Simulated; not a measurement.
CaNi3 under changes of volume

One of the cells (14.297 Å³/atom); the others are scaled copies at fixed shape and fractional positions:

```xyz
12
Lattice="2.4886 1.4368 7.9971 -2.4886 1.4368 7.9971 0.0000 -2.8736 7.9971" Properties=species:S:1:pos:R:3 pbc="T T T"
Ni    0.0000    0.0000   11.9956
Ni    0.0000    0.0000    7.9779
Ni    0.0000    0.0000   16.0133
Ni    1.2382   -0.7149    9.9408
Ni    0.0000    1.4297    9.9408
Ni   -1.2382   -0.7149    9.9408
Ni   -1.2382    0.7149   14.0504
Ni    0.0000   -1.4297   14.0504
Ni    1.2382    0.7149   14.0504
Ca    0.0000    0.0000    0.0000
Ca    0.0000    0.0000    3.3661
Ca    0.0000    0.0000   20.6251
```

The cell is a database's computed one.

```yaml
Program: an electronic-structure code
Functional: PBEsol
Dispersion: D3(BJ)
Potentials_or_basis: built-in PAW
Cutoff: "420 eV (not typed: the program's choice for these potentials)"
k_mesh: 6 × 6 × 6
Occupations: fermi-dirac, width 0.05 eV
Spin: collinear spin, ferromagnetic start
Starting_moments: "[1.0, 1.0, 1.0, 1.0, 1.0, 1.0, 1.0, 1.0, 1.0, 0.0, 0.0, 0.0] μB"
```

```csv
volume (Å³/atom),energy over the lowest point (meV/atom),pressure (GPa),moment (μB per cell),largest force (eV/Å)
13.439,0.00,-0.8,1.98,0.066
13.725,3.80,-3.5,2.10,0.020
14.011,12.15,-5.9,2.20,0.035
14.297,24.55,-8.0,2.29,0.078
14.583,40.53,-9.8,2.37,0.117
14.869,59.68,-11.5,2.46,0.151
15.155,?,?,?,?
```

Q: What does the run at 15.155 Å³/atom give?

A: Energy over the lowest point 81.62 meV/atom; pressure -13.0 GPa; moment 2.54 μB per cell; largest force 0.182 eV/Å.

Worked out: A Birch-Murnaghan fit of order 3 (a polynomial in V^(-2/3)) to the other rows has its minimum at 13.37 Å³/atom, just outside them, with B0 = V·E''(V) = 139 GPa and B' = 4.6 at fixed shape and positions, which overstates the stiffness. It gives 81.64 meV/atom at 15.155 Å³/atom, against the run's 81.62, and -dE/dV = -13.0 GPa, against -13.0. A parabola through the other rows of the moment, of slope 0.229 μB per Å³/atom there, extrapolates to 2.53 μB, against the run's 2.54.

Energies are extrapolated to zero smearing.

Caveats: pairwise dispersion overbinds metals, which lowers pressure and volume; the PAW data sets come from PBE, with cores solved anew for the run's functional, which leaves a small shift of forces and pressure.

Time and hardware: 7 timed runs behind this (PBEsol+D3(BJ) single point; inputs of 12 atoms) needed 71 to 99 s of wall time each (median 77 s), on 2 threads of Arm Neoverse V2. Launch command: `dft run input.yaml --threads 2 --pin off --max-ram 5120MiB --backend cpu --events-out ev --progress --plain --runs-dir out`. The hosts were shared, so the times are rough. The program was a development build.
